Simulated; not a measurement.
The cell is Na3YCl6 (R-3) from a database of computed structures; cell and atoms were relaxed with r2SCAN. Space group R-3 (No. 148), trigonal; conventional cell a = 7.004 Å, c = 18.751 Å, 26.55 Å³ an atom. Na has 6 Cl at 2.74–2.95 Å; Na has 6 Cl at 2.80 Å; Y has 6 Cl at 2.64 Å; Cl has 1 Y at 2.64 Å and 3 Na at 2.74–2.95 Å.

3 runs of a plane-wave code on this cell differ in the functional (and in the settings that go with it). Levels are in eV from each run's valence top; v1 is the last filled band, c1 the first empty one.

Run A, mean stress 0.0 GPa (compression positive):

| point | v4 | v3 | v2 | v1 | c1 | c2 |
| --- | --- | --- | --- | --- | --- | --- |
| Γ | -0.14 | -0.05 | -0.05 | -0.03 | 5.98 | 6.03 |
| T | -0.21 | -0.21 | -0.04 | -0.04 | 6.00 | 6.14 |
| H₂ | -0.35 | -0.16 | -0.13 | -0.10 | 5.93 | 5.97 |

Run B, mean stress +0.3 GPa (compression positive):

| point | v4 | v3 | v2 | v1 | c1 | c2 |
| --- | --- | --- | --- | --- | --- | --- |
| Γ | -0.15 | -0.04 | -0.04 | -0.01 | 7.63 | 7.76 |
| T | -0.21 | -0.21 | -0.05 | -0.05 | 7.69 | 7.88 |
| H₂ | -0.37 | -0.18 | -0.14 | -0.11 | 7.63 | 7.66 |

Run C, mean stress 0.0 GPa (compression positive):

| point | v4 | v3 | v2 | v1 | c1 | c2 |
| --- | --- | --- | --- | --- | --- | --- |
| Γ | -0.16 | -0.04 | -0.04 | -0.01 | 8.76 | 8.95 |
| T | -0.22 | -0.22 | -0.05 | -0.05 | 8.88 | 9.09 |
| H₂ | -0.38 | -0.19 | -0.15 | -0.11 | 8.81 | 8.85 |

**Question.** Match the runs to r2SCAN, DDH-PBE0, PBE0.

**Answer.** A is r2SCAN, B is PBE0, C is DDH-PBE0. In order of the gap: r2SCAN 5.86, PBE0 7.54, DDH-PBE0 8.73 eV.

Calculated for a static, non-magnetic cell.

The stress of a hybrid is loosely converged in these runs.

Cost: 7 timed runs behind this (inputs of 10 atoms) needed 4 s to 3.6 min of wall time each (median 23 s), on 4 threads of Intel Xeon 6975P-C (Granite Rapids). Of these: PBE band structure, 4 s; r2SCAN single point, 5.2 s; PBE relaxation, 7.6 s; r2SCAN relaxation, 23 s; PBE0 single point, 2.6 min. Launch command: `dft run input.yaml --threads 4 --pin off --max-ram 7372MiB --backend cpu --events-out ev --progress --plain --runs-dir out`. This isn't a like-for-like benchmark. The hosts were shared with other jobs. The program was a development build.
